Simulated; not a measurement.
**TiPbO3 (P4mm): equation of state with a fit in Python**

Aim: an equation of state with a fit, for TiPbO3 (P4mm), run from a script.

Computed with an electronic-structure code, driven from Python. Level of theory: DFT PBE, plane waves, norm-conserving potentials.

## 1. Starting point

Symmetry: P4mm, No. 99, tetragonal system. Conventional cell: a = 3.899 Å, b = 3.899 Å, c = 4.150 Å, α = 90.00°, β = 90.00°, γ = 90.00°. Ti (site symmetry 4mm) has 5 O at 1.76 to 1.98 Å in its first shell of neighbours. Pb (site symmetry 4mm) is surrounded by 8 O at 2.52 to 2.80 Å. O (site symmetry 4mm) has 1 Ti at 1.76 Å in its first shell of neighbours. O (site symmetry 2mm) is surrounded by 2 Ti at 1.98 Å and 2 Pb at 2.52 Å.

The script holds or builds the structure itself.

## 2. The code

Contents of tipbo3.py:

```python
'''Equation of state of TiPbO3.'''

import warnings

import dft as az
from ase.eos import EquationOfState
from ase.units import GPa
import numpy as np

vectors0 = np.array([
    [3.8992, 0.0, 0.0],
    [0.0, 3.8992, 0.0],
    [0.0, 0.0, 4.1499],
])
sites = [
    ('Ti', (0.5, 0.5, 0.5382)),
    ('Pb', (0.0, 0.0, 0.0)),
    ('O', (0.5, 0.5, 0.113)),
    ('O', (0.5, 0.0, 0.615)),
    ('O', (0.0, 0.5, 0.615)),
]


def make_crystal(cell):
    crystal = az.Crystal(lattice=az.Lattice.of(cell))
    for symbol, position in sites:
        crystal = crystal.atom(symbol, position)
    return crystal

warnings.simplefilter('ignore', az.DeckWarning)

# uniform scaling of the cell
volumes, energies, pressures = [], [], []
for scale in np.linspace(0.92, 1.08, 7):
    cell = vectors0 * scale ** (1 / 3)
    job = (
        make_crystal(cell).calculation()
        .functional('PBE')
        .pseudopotentials('nc')
        .accuracy('medium')
        .occupations('fixed')
        .mixing('broyden', ndim=6, beta=0.2)
        .scf(extra_bands=8)
        .kpoints(6, 6, 5)
        .stress()
    )
    r = job.run(threads=1).report
    volumes.append(abs(np.linalg.det(cell)) / len(sites))
    energies.append(r['free_energy_ev'] / len(sites))
    pressures.append(np.trace(r['stress_gpa']) / 3)
    print(f'V = {volumes[-1]:8.4f} A^3/atom  F = {energies[-1]:.5f} eV/atom  P = {pressures[-1]:8.3f} GPa')

eos = EquationOfState(volumes, energies, eos='vinet')
v0, e0, bulk = eos.fit()
print(f'V0 = {v0:.4f} A^3/atom, E0 = {e0:.5f} eV/atom, B = {bulk / GPa:.1f} GPa')
eos.plot('eos.png')
```

## 3. What the engine is handed

The package turns the script's settings into the engine's input (first run):

```yaml
crystal:
  lattice:
    - [3.7923183511925633, 0.0, 0.0]
    - [0.0, 3.7923183511925633, 0.0]
    - [0.0, 0.0, 4.03614636992563]
  atoms:
    - { symbol: Ti, position: [0.5, 0.5, 0.5382] }
    - { symbol: Pb, position: [0.0, 0.0, 0.0] }
    - { symbol: O, position: [0.5, 0.5, 0.113] }
    - { symbol: O, position: [0.5, 0.0, 0.615] }
    - { symbol: O, position: [0.0, 0.5, 0.615] }
accuracy: medium
kpoints:
  mp_grid:
    grid: [6, 6, 5]
hamiltonian:
  xc: pbe
  pseudopotentials:
    kind: nc
scf:
  n_extra_bands: 8
  mixing:
    algorithm: broyden
    beta: 0.2
    ndim: 6
  occupations:
    method: fixed
output:
  stress: true
```

## 4. Running it

The run is started by

```console
> python tipbo3.py
```

Log:

```text
V =  11.6093 A^3/atom  F = -1053.88029 eV/atom  P =   23.390 GPa
V =  11.9458 A^3/atom  F = -1053.92197 eV/atom  P =   16.453 GPa
V =  12.2823 A^3/atom  F = -1053.95005 eV/atom  P =   10.429 GPa
V =  12.6188 A^3/atom  F = -1053.96633 eV/atom  P =    5.194 GPa
V =  12.9553 A^3/atom  F = -1053.97236 eV/atom  P =    0.642 GPa
V =  13.2918 A^3/atom  F = -1053.96946 eV/atom  P =   -3.317 GPa
V =  13.6283 A^3/atom  F = -1053.95879 eV/atom  P =   -6.759 GPa
V0 = 13.0068 A^3/atom, E0 = -1053.97246 eV/atom, B = 160.5 GPa
```

Run time: 6.2 min. Hardware: 1 thread of Arm Neoverse V1, shared host; peak memory 0.5 GiB.

## 5. What changed from run to run

The engine's inputs for some of the other runs:

Run 3, against run 1:

```diff
@@ -3,3 +3,3 @@
-    - [3.7923183511925633, 0.0, 0.0]
-    - [0.0, 3.7923183511925633, 0.0]
-    - [0.0, 0.0, 4.03614636992563]
+    - [3.8642277125227444, 0.0, 0.0]
+    - [0.0, 3.8642277125227444, 0.0]
+    - [0.0, 0.0, 4.112679160904323]
```

Run 6, against run 1:

```diff
@@ -3,3 +3,3 @@
-    - [3.7923183511925633, 0.0, 0.0]
-    - [0.0, 3.7923183511925633, 0.0]
-    - [0.0, 0.0, 4.03614636992563]
+    - [3.967322035618553, 0.0, 0.0]
+    - [0.0, 3.967322035618553, 0.0]
+    - [0.0, 0.0, 4.22240195825129]
```

Run 7, against run 1:

```diff
@@ -3,3 +3,3 @@
-    - [3.7923183511925633, 0.0, 0.0]
-    - [0.0, 3.7923183511925633, 0.0]
-    - [0.0, 0.0, 4.03614636992563]
+    - [4.000522926769066, 0.0, 0.0]
+    - [0.0, 4.000522926769066, 0.0]
+    - [0.0, 0.0, 4.257737508668175]
```

## 6. The runs side by side

One row for each of the 7 runs:

```tsv
run	volume (Å³/atom)	energy from run 5 (meV/atom)	pressure (GPa)	gap on the mesh (eV)	SCF cycles	CPU time (s)
1	11.609	92.06	23.39	1.64	16	52
2	11.946	50.39	16.45	1.69	15	48
3	12.282	22.31	10.43	1.74	15	50
4	12.619	6.02	5.19	1.77	16	58
5	12.955	0.00	0.64	1.80	15	52
6	13.292	2.90	-3.32	1.82	16	59
7	13.628	13.57	-6.76	1.84	14	50
```

## 7. Results

| quantity | value |
| --- | --- |
| runs compared | 7 |
| range of energy | 92.06 meV/atom |
| lowest point, volume (Å³/atom) | 12.955 |
| equilibrium volume (fit) | 13.01 Å³/atom |
| bulk modulus (fit) | 160 GPa |

What this shows: A third-order Birch-Murnaghan fit through the 7 points (the script's own form differs a little) has its minimum at 13.01 Å³ an atom, 3.1 % above the typed cell, with a bulk modulus of 160 GPa and dB/dP = 4.4. From that minimum the energy rises by 92.2 meV an atom on the compressed side and 13.7 meV on the expanded side. Reading the output:
- No spin polarisation was allowed.
- Shape and fractional positions are held along the curve, so the bulk modulus is an upper value where they are free to relax.
- Pressure is positive in compression.
- Spin-orbit coupling, which matters for elements this heavy, is left out.
- At these settings the cell as given stands under about 5 GPa, so it isn't at this functional's equilibrium volume.
